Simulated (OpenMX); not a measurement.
# AlP under changes of volume

One of the cells (20.246 Å³/atom); the others are scaled copies at fixed shape and fractional positions:

```xyz
2
Lattice="0.0000 2.7255 2.7255 2.7255 0.0000 2.7255 2.7255 2.7255 0.0000" Properties=species:S:1:pos:R:3 pbc="T T T"
P     4.0882    4.0882    4.0882
Al    0.0000    0.0000    0.0000
```

* Program: OpenMX 3.8.5
* Functional: PBE
* Potentials or basis: OpenMX 2013 PBE set, P7.0-s3p2d2f1, Al7.0-s3p2d2, fixed grid of 32 × 32 × 32 points
* k mesh: 9 × 9 × 9
* Occupations: fermi-dirac, width 0.05 eV
* Spin: no spin polarisation

```tsv
volume (Å³/atom)	energy over the lowest point (meV/atom)	gap on the mesh (eV)
19.031	?	?
19.436	30.08	1.62
19.841	15.18	1.66
20.246	5.50	1.70
20.651	0.57	1.74
21.056	0.00	1.77
21.461	3.37	1.80
```

Q: What does the run at 19.031 Å³/atom give?

A: Energy over the lowest point 50.74 meV/atom; gap on the mesh 1.57 eV.

Worked out: A Birch-Murnaghan fit of order 3 (a polynomial in V^(-2/3)) to the other rows has its minimum at 20.91 Å³/atom with B0 = V·E''(V) = 84 GPa and B' = 3.7. It gives 50.71 meV/atom at 19.031 Å³/atom, against the run's 50.74. A straight line through the other rows of the gap, of slope 1.83 eV per unit of ln V, extrapolates to 1.58 eV, against the run's 1.57.

Energies are extrapolated to zero smearing.

Caveats: an odd mesh through Γ misses points on the zone boundary, where band edges often lie; the basis of atomic orbitals isn't converged, which shifts pressures, moduli and gaps.

Cost: 7 timed runs behind this (PBE single point; inputs of 2 atoms) needed 2.5 to 2.8 min of wall time each (median 2.7 min), on one thread of AMD EPYC 7571. Launch command: `openmx AlP.dat -nt 1 > AlP.std`. The hosts were shared, so the times are rough.
